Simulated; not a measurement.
Debugging a calculation of Al3GaN4

Intended: Al3GaN4, PBE, plane waves and PAW. The input:

```yaml
crystal:
  lattice:
    - [4.40143853, 0.0, 0.0]
    - [0.0, 4.40143853, 0.0]
    - [0.0, 0.0, 4.40143853]
  atoms:
    - { symbol: Al, position: [0.5, 0.5, 0.0] }
    - { symbol: Al, position: [0.5, 0.0, 0.5] }
    - { symbol: Al, position: [0.0, 0.5, 0.5] }
    - { symbol: Ga, position: [0.0, 0.0, 0.0] }
    - { symbol: "N", position: [0.74416343, 0.74416343, 0.25583657] }
    - { symbol: "N", position: [0.74416343, 0.25583657, 0.74416343] }
    - { symbol: "N", position: [0.25583657, 0.74416343, 0.74416343] }
    - { symbol: "N", position: [0.25583657, 0.25583657, 0.25583657] }
basis:
  ecutwfc: 420
kpoints:
  mp_grid: { grid: [6, 6, 6] }
hamiltonian:
  xc: pbe
scf:
  occupations: { method: gaussian, width: 0.02 }
output:
  forces: true
  stress: true
  eigenvalues: true
magnetization:
  spin_orbit: true
```

Command:

```bash
dft run input.yaml --threads 2 --pin off --max-ram 5120MiB --backend cpu --events-out ev --progress --plain --runs-dir out
```

Output, shortened:

```text
Error: inconsistent input (magnetization.spin_orbit, magnetization.noncollinear): true requires noncollinear: true — spin–orbit coupling acts on 2-spinor wavefunctions; set both flags
```

Task: Which fault does the input hold?
A. A charge on a gapped cell under fixed occupations
B. Starting moments without spin polarisation
C. Spin-orbit coupling without non-collinear spin
D. A smearing that washes the moments out
E. Lattice vectors in bohr read as angstrom

Result: C. The coupling acts on two-component spinors. The cure is the spin-orbit key removed, as no coupling was intended (to keep it, non-collinear spin must be switched on).

Result of the mended run: a pressure of 4.99 GPa, a largest force of 0.022 eV/Å, a gap on the mesh of 3.46 eV.

The mended run took 6 s on 2 threads of Intel(R) Xeon(R) Processor @ 2.50GHz (Skylake/Cascade Lake), with other jobs on the host, peak memory 0.37 GiB.